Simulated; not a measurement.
**Calculated Zn-67 nuclear quadrupole resonance for CaZnSi2O6**

Cell: a Materials Project structure (computed, not necessarily an observed phase).

Space group C2/c (No. 15); a = 9.9643, b = 9.0983, c = 5.3247 Å, β = 106.32°.

| site | Wyckoff | site symmetry | x | y | z |
| --- | --- | --- | --- | --- | --- |
| Ca | 4e | 2 | 0.5000 | 0.2027 | 0.2500 |
| Zn | 4e | 2 | 0.5000 | 0.5960 | 0.2500 |
| Si | 8f | 1 | 0.2862 | 0.0921 | 0.7307 |
| O9 | 8f | 1 | 0.3489 | 0.0175 | 0.4971 |
| O13 | 8f | 1 | 0.3613 | 0.2470 | 0.8234 |
| O17 | 8f | 1 | 0.1164 | 0.9105 | 0.1439 |

One atom of each set is listed; the run and its k-mesh use a cell of 20 atoms with edges of 6.75, 6.75, 5.32 Å.

Level of theory: DFT, PBE, plane waves and PAW, scalar-relativistic, 420 eV cutoff, Γ-centred 3×3×4 k-points, Fermi–Dirac smearing 0.02 eV.

Zn-67: I = 5/2, Q = 122.0 mb (year-2017 value). Static lattice, zero field.

Q: The simulated lines lie at 1.14, 1.59 MHz. What are |C_Q|, η and |V_zz| at Zn?

A: For I = 5/2 and η = 0 the lines are 3|C_Q|/20 and twice that; η pulls their ratio below 2. Here |C_Q| = 5.64 MHz, η = 0.62 and |V_zz| = 1.91 × 10²¹ V/m². The calculation gives V_zz negative; the lines don't show the sign. The site has 6 O at 2.09–2.21 Å.

Run time: the run behind this (20 atoms in its input) took 22 s on one thread of Intel Xeon Platinum 8488C (Sapphire Rapids). Command: `dft run input.yaml --threads 1 --pin off --max-ram 2560MiB --backend cpu --events-out ev --progress --plain --runs-dir out`. The host was shared, and the program was a development build.
